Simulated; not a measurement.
# TiAu: convergence with ecutfock ratio

Input of the first run (ecutfock ratio 1); the others differ in this setting and in those tied to it:

Contents of input.yaml:

```yaml
crystal:
  lattice:
    - [3.254, 0.0, 0.0]
    - [0.0, 3.254, 0.0]
    - [0.0, 0.0, 3.254]
  atoms:
    - { symbol: Au, position: [0.0, 0.0, 0.0] }
    - { symbol: Ti, position: [0.5, 0.5, 0.5] }
hamiltonian:
  xc: hse06
  pseudopotentials: { kind: nc }
kpoints:
  mp_grid: { grid: [4, 4, 4] }
scf:
  occupations: { method: methfessel_paxton, width: 0.1 }
  exx: { ecutfock_ratio: 1 }
output:
  forces: true
  stress: true
  eigenvalues: true
```

Potentials or basis: NC.

Command:

```console
$ dft run input.yaml --threads 2 --pin off --max-ram 5632MiB --backend cpu --events-out ev --progress --plain --runs-dir out
```

Measurements of this composition are mostly on another form, of space group No. 51.

Hardware: 2 threads of Arm Neoverse V1, with other jobs on the host.

```csv
ecutfock ratio,"energy less the tightest run, at zero smearing (meV/atom)",SCF cycles,CPU time (s),peak memory (GiB)
1,-0.02,32,69,1.1
2,0.00,32,68,1.1
3,0.00,32,78,1.2
4,0.00,32,79,1.2
```

Against the tightest run, the energy stays within 1 meV/atom from 1 on. The tightest run that finished is the yardstick and may itself not be fully converged.

Caveat, for the tightest run too: the k mesh is coarse (spacing up to 0.48 Å⁻¹), so the values aren't converged, least of all with exact exchange. The run has no spin-orbit coupling, so splittings on Au are missing.
